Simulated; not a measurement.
Lu2CCl2: Mg on a Lu site

Computed with a plane-wave PAW code (scalar-relativistic, PAW set soft_2): PBE, collinear spin, 420 eV cutoff, k-mesh 2×2×2.

The relaxed host crystal (Kohn–Sham gap 0.96 eV):

```xyz
5
Lattice="1.8055 1.0424 10.0433 -1.8055 1.0424 10.0433 0.0000 -2.0848 10.0433" Properties=species:S:1:pos:R:3 pbc="T T T"
C     0.0000    0.0000   15.0649
Cl    0.0000    0.0000   22.0761
Cl    0.0000    0.0000    8.0537
Lu    0.0000    0.0000    3.7269
Lu    0.0000    0.0000   26.4029
```

Supercell of 20 atoms, rows of the matrix [[0,-2,2],[2,-2,0],[1,-1,1]] times the cell vectors; Mg on a Lu site at (0.124, 0.124, 0.124) in fractions of the cell above. Atoms are relaxed at the host's cell, from a start shaken by 0.03 Å near the defect. The cell loses 1 of its 8 Lu, so this is a heavily doped crystal.

Distances from the Mg atom (Å), by shell of the perfect crystal:

| shell | perfect crystal | relaxed, charge 0 |
| --- | --- | --- |
| 3 C | 2.45 | 2.48 |
| 3 Cl | 2.71 | 2.66 |

```json
{"charge": "0", "moment of the cell (μB)": "0.00", "moment on Mg (μB)": "0.00", "gap of the cell on the mesh (eV)": "0.00", "carriers": "in a band of the host or near its edge"}
```

On this mesh the host's own supercell has a gap of 0.93 eV.

At charge 0 a carrier lies in a band of the host or at its edge (levels aligned by the semicore states), so it isn't shown to be bound to the defect (semilocal functionals spread carriers too far and can miss a bound one), and no level is taken from that state.

No formation energy is given, since the neutral cell holds a carrier in a band.

Relaxed cell at charge 0:

```
Lu2CCl2 Mg_Lu charge 0
1.0
     3.6110   -6.2544    0.0000
     7.2219    0.0000    0.0000
     3.6110   -2.0848   10.0433
C Cl Mg Lu
4 8 1 7
Direct
  0.0009 0.5016 0.4969
  0.5029 0.4918 0.5028
  0.9911 0.0036 0.5027
  0.5029 0.0036 0.5027
  0.7683 0.2689 0.1948
  0.2708 0.2552 0.2034
  0.7544 0.7716 0.2034
  0.2709 0.7716 0.2034
  0.2337 0.7344 0.7984
  0.7348 0.7293 0.8014
  0.2285 0.2355 0.8014
  0.7348 0.2355 0.8014
  0.3744 0.8750 0.3765
  0.8777 0.8782 0.3666
  0.3776 0.3784 0.3666
  0.8777 0.3784 0.3666
  0.6224 0.1231 0.6324
  0.1251 0.1243 0.6258
  0.6236 0.6258 0.6258
  0.1251 0.6258 0.6258
```

Caveats: bands were filled unevenly over the k points at some point of the run; a moment set at the start was lost; the odd electron ends without a moment, so a state with one unpaired electron may lie lower; semilocal functionals make gaps too small, which shifts levels too; small supercell, so energies and levels can be off by tenths of an eV; one random start near the defect, so other minima are possible.

Time and hardware: 4 of the runs behind this (inputs of 5 to 20 atoms) needed 4.1 s to 1.7 min of wall time each, on 8 threads of Arm Neoverse V2. For example: PBE single point (20 atoms), 4.1 s; PBE cell relaxation (5 atoms), 51 s; PBE relaxation (20 atoms), 1.7 min. Launch command: `dft run input.yaml --threads 8 --pin off --max-ram 14336MiB --backend cpu --events-out ev --progress --plain --runs-dir out`. The times give a sense of scale, and aren't a controlled comparison. The machines were shared, so the times are rough. The program was a development build.
